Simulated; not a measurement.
## Moment against volume in MnRh (Pm-3m)

```
Mn Rh
1.0
     3.04400    0.00000    0.00000
     0.00000    3.04400    0.00000
     0.00000    0.00000    3.04400
Mn Rh
1 1
Direct
  0.00000 0.00000 0.00000
  0.50000 0.50000 0.50000
```

The reference geometry is a structure as deposited in COD; nothing is relaxed.

Settings: PBE, 13×13×13 k mesh, Fermi–Dirac smearing of 0.05 eV. PAW means the program on its default frozen-core files; LAPW is all-electron LAPW. Site moments are integrated in spheres about the atoms, whose radii differ between the methods. Start moments of the first PAW run (μB): Mn1 4.

The cell shown is scaled evenly to other volumes, and every spin-polarised run starts from the same moments.

The search for lower states is left at its default.

```tsv
V/V₀	Å³/atom	M PAW (μB/cell)	M LAPW (μB/cell)	largest site moment, PAW (μB)	P PAW (GPa)	P LAPW (GPa)	F − F(unpolarised), PAW (meV/atom)
0.72	10.15	3.41	–	2.62	118.9	–	?
0.8	11.28	3.79	3.79	3.00	63.1	63.1	?
0.85	11.99	3.91	3.91	3.15	39.3	39.3	-381
0.9	12.69	3.98	–	3.27	21.3	–	-471
0.95	13.40	4.04	4.04	3.38	8.0	8.0	-556
1	14.10	4.10	4.10	3.48	-2.0	-2.0	-635
1.05	14.81	4.14	–	3.56	-9.4	–	-708
1.1	15.51	4.18	4.18	3.65	-14.8	-14.8	-777
1.18	16.64	4.28	4.28	3.80	-20.1	-20.1	?
```

Task: Fill in "F − F(unpolarised), PAW (meV/atom)" for the row "0.72".

Result: -127.

Task: Give the missing entry: row "0.8", column "F − F(unpolarised), PAW (meV/atom)".

Result: -286.

Task: What belongs in the row "1.18", column "F − F(unpolarised), PAW (meV/atom)"?

Result: -880.

The moments survive down to the smallest volume, V/V₀ = 0.72 at 119 GPa, where the largest is 2.62 μB.

Task: Fit a third-order Birch–Murnaghan equation to the PAW pressures of the magnetic runs between 0.85 and 1.11 V₀. What are the zero-pressure volume and bulk modulus, and what do the unpolarised runs give?

Result: V = 13.95 Å³/atom (0.989 V₀), B = 180 GPa, B′ = 4.8, with a worst miss of 0.08 GPa. The unpolarised pressures, 18.2, 1.5, -10.6, -19.3, -25.5, -29.9 GPa at V/V₀ = 0.85, 0.9, 0.95, 1, 1.05, 1.1, give 12.77 Å³/atom and 247 GPa, so the moments change the volume by +9.2 %. Cell shape and inner coordinates are held, so these aren't the relaxed crystal's values unless symmetry fixes them.

Under strong compression frozen cores are worth checking against an all-electron run. None of this fixes the real material's magnetic order: only patterns that fit the cell were computed, at zero temperature, with a functional that can overstate moments.

Time and hardware: 24 timed runs behind this (inputs of 2 atoms) took 1.4 to 51 s of wall time each (median 6.6 s), on one thread of Intel Xeon Platinum 8488C (Sapphire Rapids). Launch command: `dft run input.yaml --threads 1 --pin off --max-ram 3072MiB --backend cpu --events-out ev --progress --plain --runs-dir out`. The hosts were shared with other jobs. The program was a development build.
